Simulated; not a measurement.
This script for a charge-density difference against the sublattices of LaAl2Ge2, space group P-3m1 with the program through its Python package holds a mistake.

Script `run_drho.py`:
```python
"""Density difference of LaAl2Ge2 against its sublattices."""

import dft as az
import numpy as np

VECTORS = np.array([
    [4.297, 0.0, 0.0],
    [-2.1485, 3.721311, 0.0],
    [0.0, 0.0, 7.013],
])
SITES = [
    ("La", (0.0, 0.0, 0.0)),
    ("Al", (1 / 3, 2 / 3, 0.6387)),
    ("Al", (2 / 3, 1 / 3, 0.3613)),
    ("Ge", (1 / 3, 2 / 3, 0.27192)),
    ("Ge", (2 / 3, 1 / 3, 0.72808)),
]


def on_lattice(cell):
    crystal = az.Crystal(lattice=az.Lattice.of(cell))
    for symbol, position in SITES:
        crystal = crystal.atom(symbol, position)
    return crystal

# same cell, cutoff and mesh for the crystal and its parts
def solve(crystal):
    return (
        crystal.calculation()
        .occupations(az.OccupationsMethod.METHFESSEL_PAXTON, width=0.15)
        .functional("lda")
        .basis(460, grid_basis="typed")  # cutoff of the orbital basis
        .kpoints(6, 6, 4)  # the mesh must be finer for metals
        .density()  # keep the density on its grid
        .run(threads=1)
    )


whole = solve(on_lattice(VECTORS))
difference = whole.density().channels[0].density_e_per_ang3.copy()
binding = whole.report["free_energy_ev"]
for element in ["La", "Al", "Ge"]:
    part = az.Crystal(lattice=az.Lattice.of(VECTORS))
    for symbol, position in SITES:
        if symbol == element:
            part = part.atom(symbol, position)
    alone = solve(part)
    difference -= alone.density().channels[0].density_e_per_ang3
    binding -= alone.report["free_energy_ev"]
    print(f"{element} sublattice: {alone.report()['n_electrons']:g} electrons, {alone.report['n_iterations']} iterations")

voxel = abs(np.linalg.det(VECTORS)) / difference.size
print(f"energy of the crystal less its unpolarised sublattices: {binding / len(SITES):.4f} eV/atom")
print(f"net charge of the difference {difference.sum() * voxel:.5f} e, charge rearranged {0.5 * np.abs(difference).sum() * voxel:.3f} e")
print(f"extremes {difference.min():.4f} and {difference.max():.4f} e/A^3")
for (symbol, position) in SITES:
    index = tuple(int(round(p * n)) % n for p, n in zip(position, difference.shape))
    print(f"  change of the pseudo-density at the grid point nearest {symbol}: {difference[index]:+.4f} e/A^3")
profile = difference.mean(axis=(0, 1))
print("planar mean along the third vector:", np.round(profile[:: max(len(profile) // 12, 1)], 4))
```

Running `python run_drho.py` prints:
```text
Traceback (most recent call last):
  File "run_drho.py", line 50, in <module>
    print(f"{element} sublattice: {alone.report()['n_electrons']:g} electrons, {alone.report['n_iterations']} iterations")
                                   ~~~~~~~~~~~~^^
TypeError: 'dict' object is not callable
```

Why does it end like this?

The fault: report is a dict, not a method. The change:

```diff
--- before
+++ after
@@ -49,3 +49,3 @@
     binding -= alone.report["free_energy_ev"]
-    print(f"{element} sublattice: {alone.report()['n_electrons']:g} electrons, {alone.report['n_iterations']} iterations")
+    print(f"{element} sublattice: {alone.report['n_electrons']:g} electrons, {alone.report['n_iterations']} iterations")
```

With that change:

Running `python run_drho.py` prints:
```text
La sublattice: 11 electrons, 9 iterations
Al sublattice: 6 electrons, 7 iterations
Ge sublattice: 28 electrons, 6 iterations
energy of the crystal less its unpolarised sublattices: -2.7867 eV/atom
net charge of the difference 0.00000 e, charge rearranged 1.256 e
extremes -0.0747 and 0.2374 e/A^3
  change of the pseudo-density at the grid point nearest La: -0.0426 e/A^3
  change of the pseudo-density at the grid point nearest Al: -0.0456 e/A^3
  change of the pseudo-density at the grid point nearest Al: -0.0456 e/A^3
  change of the pseudo-density at the grid point nearest Ge: +0.2374 e/A^3
  change of the pseudo-density at the grid point nearest Ge: +0.2374 e/A^3
planar mean along the third vector: [-0.0152 -0.0123  0.0131  0.0176  0.0062 -0.0078 -0.0128 -0.0121 -0.0017
  0.0167  0.0166  0.0011 -0.0168]
```

For a metal this k-point mesh is coarse: on a finer one energies can move by several to tens of meV an atom and pressures by half a GPa or more, differences at one mesh by less. The fields are valence quantities on the plane-wave grid; their values near the nuclei depend on the potentials. The structure is a deposited one; some such entries were measured under pressure or heat, so a shift against it needn't be the functional's error alone. Charge moved counts every rearrangement, bonding and polarisation too, and is no transfer between atoms; the bare sublattices are artificial references. Values near the nuclei depend on the potentials. Finished in 12 s on 1 thread of Arm Neoverse V1 (shared host), peak memory 0.46 GiB.
